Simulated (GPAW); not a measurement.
# TaRu (Cmmm) in GPAW: equation of state

How stiff is TaRu in PBEsol, and what volume does it want? The cell is scaled to several volumes.

Program: GPAW 26.7.0. These are calculated values, not measurements. Logs are shortened: lines on timing, memory, paths and dates and some standing lists are left out, and cuts for length are marked. The log counts tension as positive stress, the text compression.

## 1. The crystal as given

The structure is orthorhombic, space group Cmmm (No. 65). Conventional cell: a = 3.308 Å, b = 4.683 Å, c = 4.162 Å, α = 90.00°, β = 90.00°, γ = 90.00°. Ta (site symmetry mmm) is surrounded by 4 Ru at 2.66 Å and 4 Ta at 2.87 Å. Ru (site symmetry mmm) is surrounded by 4 Ta at 2.66 Å and 4 Ru at 2.87 Å.

The cell comes from a database or a generator and needn't be the stable form of this composition.

## 2. Equation of state, PBEsol

run.py reads:

```python
from ase import Atoms
from ase.eos import EquationOfState
from ase.io import Trajectory
from ase.units import GPa
from gpaw import GPAW, PW, setup_paths

setup_paths.insert(0, '.')

atoms = Atoms(['Ta', 'Ru'],
              cell=[[1.654122, -2.341613, 0.0],
                    [1.654122, 2.341613, 0.0],
                    [0.0, 0.0, 4.162423]],
              scaled_positions=[[0.5, 0.5, 0.5],
                                [0.0, 0.0, 0.0]],
              pbc=True)

traj = Trajectory('eos.traj', 'w')
volumes, energies = [], []
for x in [0.94, 0.96, 0.98, 1.0, 1.02, 1.04, 1.06]:
    a = atoms.copy()
    a.set_cell(atoms.cell * x**(1 / 3), scale_atoms=True)
    calc = GPAW(mode=PW(600),
                xc='PBEsol',
                kpts={'size': (10, 10, 7), 'gamma': True},
                occupations={'name': 'fermi-dirac', 'width': 0.05},
                nbands=28,
                convergence={'density': 1e-05, 'energy': 1e-05},
                maxiter=150,
                txt=f'eos-{x:.2f}.txt')
    a.calc = calc
    energies.append(a.get_potential_energy(force_consistent=True))
    volumes.append(a.get_volume())
    p = -a.get_stress()[:3].mean() / GPa
    calc.write(f'eos-{x:.2f}.gpw')
    traj.write(a)
    print(f'{x:.2f} {volumes[-1]:10.4f} A^3 {energies[-1]:14.6f} eV {p:9.3f} GPa', flush=True)

v0, e0, B = EquationOfState(volumes, energies, eos='birchmurnaghan').fit()
print(f'V0 = {v0:.4f} A^3, E0 = {e0:.6f} eV, B0 = {B / GPa:.2f} GPa')
```

Potentials or basis: PAW data sets generated in the run's folder for this functional, pw.

Started as:

```bash
$ gpaw-setup -f PBEsol Ru Ta
$ OMP_NUM_THREADS=1 python run.py
```

Standard output:

```text
__  _  _
 | _ |_)|_||  |
 |__||  | ||/\| - 26.7.0

Input parameters:
  mode=PW(ecut=600.0),
  convergence={'density': 1e-05, 'energy': 1e-05},
  kpts=MonkhorstPack(size=(10, 10, 7), gamma=True),
  maxiter=150,
  nbands=28,
  occupations=Occupations(name='fermi-dirac', width=0.05),
  xc=XC(name='PBEsol')

Diagonalizing LCAO Hamiltonian
Converting LCAO to pw mode

           Ta

       Ru

Atoms  # Å, Bohr magnetons
|   | symbol |        x |         y |        z |    initial magnetic moments |
|---|--------|----------|-----------|----------|-----------------------------|
| 0 |     Ta | 1.620355 | -0.000000 | 2.038726 | ( 0.0000,  0.0000,  0.0000) |
| 1 |     Ru | 0.000000 |  0.000000 | 0.000000 | ( 0.0000,  0.0000,  0.0000) |

Unit cell  # Å
| periodic |        x |         y |        z |  lengths |     angles |
|----------|----------|-----------|----------|----------|------------|
|      yes | 1.620355 | -2.293812 | 0.000000 | 2.808402 |  90.000000 |
|      yes | 1.620355 |  2.293812 | 0.000000 | 2.808402 |  90.000000 |
|      yes | 0.000000 |  0.000000 | 4.077452 | 4.077452 | 109.525018 |

Number of symmetries: 8
Symmetry operations  # r_c * U_cc + t_c -> r_c
|   | kind |            matrix            |
|---|------|------------------------------|
| 0 |  E   |  1, 0, 0,  0, 1, 0,  0, 0, 1 |
| 1 |  σ   |  1, 0, 0,  0, 1, 0,  0, 0,-1 |
| 2 |  σ   |  0, 1, 0,  1, 0, 0,  0, 0, 1 |
| 3 |  C2  |  0, 1, 0,  1, 0, 0,  0, 0,-1 |
| 4 |  σ   |  0,-1, 0, -1, 0, 0,  0, 0, 1 |
| 5 |  C2  |  0,-1, 0, -1, 0, 0,  0, 0,-1 |
| 6 |  C2  | -1, 0, 0,  0,-1, 0,  0, 0, 1 |
| 7 |  i   | -1, 0, 0,  0,-1, 0,  0, 0,-1 |

BZ-sampling:
  Number of BZ points: 700
  Number of IBZ points: 124

  Monkhorst-Pack size: [10, 10, 7]
  Monkhorst-Pack shift: [0.05, 0.05, 0.0]

K-points  # in reciprocal-cell coordinates
|     |                                coordinates |     weight |
|-----|--------------------------------------------|------------|
|   0 | (  0.00000000,   0.00000000,   0.00000000) | 0.00142857 |
|   1 | (  0.00000000,   0.00000000,   0.14285714) | 0.00285714 |
|   2 | (  0.00000000,   0.00000000,   0.28571429) | 0.00285714 |
|   3 | (  0.00000000,   0.00000000,   0.42857143) | 0.00285714 |
|   4 | (  0.10000000,  -0.10000000,   0.00000000) | 0.00285714 |
|   5 | (  0.10000000,  -0.10000000,   0.14285714) | 0.00571429 |
|   6 | (  0.10000000,  -0.10000000,   0.28571429) | 0.00571429 |
|   7 | (  0.10000000,  -0.10000000,   0.42857143) | 0.00571429 |
|   8 | (  0.10000000,   0.00000000,   0.00000000) | 0.00571429 |
|   9 | (  0.10000000,   0.00000000,   0.14285714) | 0.01142857 |
| ... |                                            |            |
| 123 | (  0.50000000,   0.50000000,   0.42857143) | 0.00285714 |

Plane wave coefficients: 1032
Cutoff: 600.0 eV

Spin-components: 1 (collinear spins)
Bands:           28
Projectors:      12
Spin-degeneracy: 2
Datatype:        complex128

Parallelization:
  kpt:    1
  domain: 1
  band:   1

Density:
  Valence electrons: 29.0
  Components: 1
  Grid points: [16 16 24]
  Charge: 0.0  # |e|

Potential:
  Grid points: [16 16 24]

species:
  Ta:
    name:    Tantalum
    Z:       73.0
    valence: 13
    core:    60
    charge:  0.0  # [|e|]
    compensation charges:
      type: gauss
      rc: 0.42  # [Å]
      lmax: 2
    cutoffs:
      filter: 2.36  # [Å]
      core: 3.45  # [Å]
    projectors
    | kind |    occ | energy [eV] | rcut [Å] |
    |------|--------|-------------|----------|
    |   5s |  2.000 |     -72.818 |    1.365 |
    |   6s |  2.000 |      -5.457 |    1.365 |
    |   5p |  6.000 |     -39.444 |    1.349 |
    |   6p |  0.000 |      -1.369 |    1.349 |
    |   5d |  3.000 |      -3.632 |    1.307 |
    |    d |        |      23.579 |    1.307 |

    Using partial waves for Ta as LCAO basis

  Ru:
    name:    Ruthenium
    Z:       44.0
    valence: 16
    core:    28
    charge:  0.0  # [|e|]
    compensation charges:
      type: gauss
      rc: 0.39  # [Å]
      lmax: 2
    cutoffs:
      filter: 2.16  # [Å]
      core: 1.30  # [Å]
    projectors
    | kind |    occ | energy [eV] | rcut [Å] |
    |------|--------|-------------|----------|
    |   4s |  2.000 |     -76.260 |    1.281 |
    |   5s |  1.000 |      -4.265 |    1.281 |
    |   4p |  6.000 |     -46.387 |    1.286 |
    |   5p |  0.000 |      -0.866 |    1.286 |
    |   4d |  7.000 |      -5.218 |    1.254 |
    |    d |        |      21.994 |    1.254 |

    Using partial waves for Ru as LCAO basis

Reference energy: -547228.179055  # eV

eigensolver:
  PPCG
  Converge bands: occupied
  niter=2

density mixing:
  MSR1-Mixer
  Pratt-step length: 0.05
  Maximum mixing coefficient: 0.75
  Old densities: 10
  SVD Regularization: 0.005
  Good broyden scale: 1.0
  Trust region scale: 1.0
  Backstep threshold: 4.0
  History deletion threshold: 6.0
  Fourier metric: weight=20.0, sigma=0.015

occupation numbers:
  Fermi-Dirac:
    width: 0.0500  # eV

poisson solver:
  ecut: 4800.0  # eV

xc functional:
  name: PBEsol with 2 nearest neighbor stencil

convergence criteria:
- Maximum integral of absolute [dens]ity change: 1e-05 electrons / valence electron
- Maximum [total energy] change in last 3 cyles: 1e-05 eV / valence electron
- Maximum integral of absolute [eigenst]ate change: 4e-08 eV^2 / valence electron
maximum number of iterations: 150

SCF iterations
|iter     | |      energy | eigst |  dens |
|---------|-|-------------|-------|-------|
|iter:   1| |  -22.753018 | +0.14 |       |
|iter:   2| |  -22.037972 | -2.58 | -1.04 |
|iter:   3| |  -21.349057 | -2.21 | -1.16 |
|iter:   4| |  -21.194996 | -2.50 | -1.47 |
|iter:   5| |  -21.180269 | -3.32 | -1.84 |
|iter:   6| |  -21.181953 | -4.13 | -2.28 |
|iter:   7| |  -21.181740 | -5.24 | -2.74 |
|iter:   8| |  -21.181750c| -6.71 | -3.75 |
|iter:   9| |  -21.181749c| -8.12c| -4.39 |
|iter:  10| |  -21.181749c| -7.86c| -4.76 |
|iter:  11| |  -21.181749c| -8.83c| -5.62c|

Converged in 11 steps
Energy contributions relative to reference atoms: (reference = -547228.179055)

Energy contributions:
  Kinetic:          12.184780
  Coulomb:         -14.890812
  Zero:             -0.446536
  External:          0.000000
  Xc:              -18.020397
  Entropy:          -0.017568
  Spinorbit:         0.000000
  ----------------------------
  Free energy:     -21.190533
  Extrapolated:    -21.181749

dipole moment: (-11.339552, -0.000000, -14.267391)  # |e|*Ang

Fermi level: 13.355
Eigenvalues  # (at kpt = [0.000, 0.000, 0.000])
| band index |      eig [eV] | occ [0-2] |
|------------|---------------|-----------|
|          0 |       -59.296 |     2.000 |
|        ... |               |           |
|          7 |       -20.364 |     2.000 |
|          8 |         4.894 |     2.000 |
|          9 |         7.483 |     2.000 |
|         10 |         9.399 |     2.000 |
|         11 |        10.496 |     2.000 |
|         12 |        11.621 |     2.000 |
[... 8 lines left out ...]
|         21 |        26.954 |     0.000 |
|         22 |        28.692 |     0.000 |
|        ... |               |           |
|         27 |        38.517 |     0.000 |

No gap
No difference between direct/indirect transitions

Stress tensor  # eV/Ang^3
|         x |         y |         z |
|-----------|-----------|-----------|
| -0.053424 |  0.000000 |  0.000000 |
|  0.000000 | -0.021724 |  0.000000 |
|  0.000000 |  0.000000 | -0.061562 |

# Writing to eos-0.94.gpw (mode='')
```

It took 9 min on 1 thread of Arm Neoverse V1, shared host; peak memory 0.37 GiB.

Results:

```
Equilibrium volume                        : 15.57 Å³/atom
Bulk modulus at fixed shape and positions : 261 GPa
Pressure derivative of the bulk modulus   : 4.4
```

Energy against volume, from the lowest point:
```csv
volume (Å³/atom),energy (meV/atom)
15.155,8.96
15.477,0.00
15.800,2.30
16.122,14.65
16.445,36.00
16.767,65.43
17.090,102.06
```

Caveat: the cell was scaled at fixed shape and fractional positions, which overstates the stiffness of a crystal with free parameters, most of all of layers and chains. Spin-orbit coupling is left out, which matters for the levels of Ta.
